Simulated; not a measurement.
All numbers below come from DFT PBE, scalar-relativistic, plane waves, PAW. All cells share a 420 eV cutoff and Γ-centred k meshes spaced at most about 0.3 Å⁻¹ (about 0.25 or finer for metals, 2π included). No spin polarisation.

Each guess is relaxed in cell and atoms at zero pressure, on a coarse mesh first where it starts far from rest and then on a converged one. The steps can't lower the symmetry of the start, but it can rise. Energies are static (0 K, no zero-point motion).

Two unrelaxed guesses for MgO:

A.

```xyz
6
Lattice="3.2075 0.0000 0.0000 -1.6037 2.7777 0.0000 0.0000 0.0000 8.2741" Properties=species:S:1:pos:R:3 pbc="T T T"
Mg    1.6037    0.9259    0.0000
Mg    0.0000    1.8518    2.0516
Mg    0.0000    1.8518    6.2225
O     0.0000    0.0000    7.1818
O     0.0000    0.0000    1.0923
O     0.0000    1.8518    4.1371
```

B.

```xyz
8
Lattice="5.2158 0.0000 0.0000 0.0000 5.2158 0.0000 0.0000 0.0000 5.2158" Properties=species:S:1:pos:R:3 pbc="T T T"
Mg    4.5638    4.5638    4.5638
Mg    3.2599    0.6520    1.9559
Mg    0.6520    1.9559    3.2599
Mg    1.9559    3.2599    0.6520
O     1.9559    1.9559    1.9559
O     0.6520    3.2599    4.5638
O     3.2599    4.5638    0.6520
O     4.5638    0.6520    3.2599
```

Question: Which guess leads to the lower structure, and by how much?

Answer: B ends lower, by 159 meV/atom. A: P-6m2 at 12.3 Å³/atom → P-6m2 at 12.0 Å³/atom; B: P4_132 at 17.7 Å³/atom → P4_132 at 19.6 Å³/atom. Counting O atoms around Mg (those within 1.25 times the shortest such distance or 1.15 times the sum of covalent radii; a plus sign parts nearer from farther groups; a slash parts the counts of unlike sites), the end of A has Mg 1+3/6 and the end of B has Mg 3. End of A. Conventional cell: a = 3.121 Å, c = 8.560 Å. Mg on a site of symmetry -6m2 is surrounded by 6 O at 2.24 Å; Mg on a site of symmetry 3m has 1 O at 1.78 Å and 3 O at 2.15 Å; around O on a site of symmetry 3m lie 6 Mg at 2.15–2.24 Å; 1 more site not described. End of B. Conventional cell: a = 5.393 Å. Mg is surrounded by 3 O at 1.91 Å; around O lie 3 Mg at 1.91 Å.

Ends held by symmetry can be saddle points. Neither end is the lowest form computed: that has the rock salt type, space group Fm-3m (No. 225), is reached from a Materials Project cell and lies 0.51 eV/atom below the better end. Some structure types and database cells were kept out of the candidates from the start, so a known form may be missing.
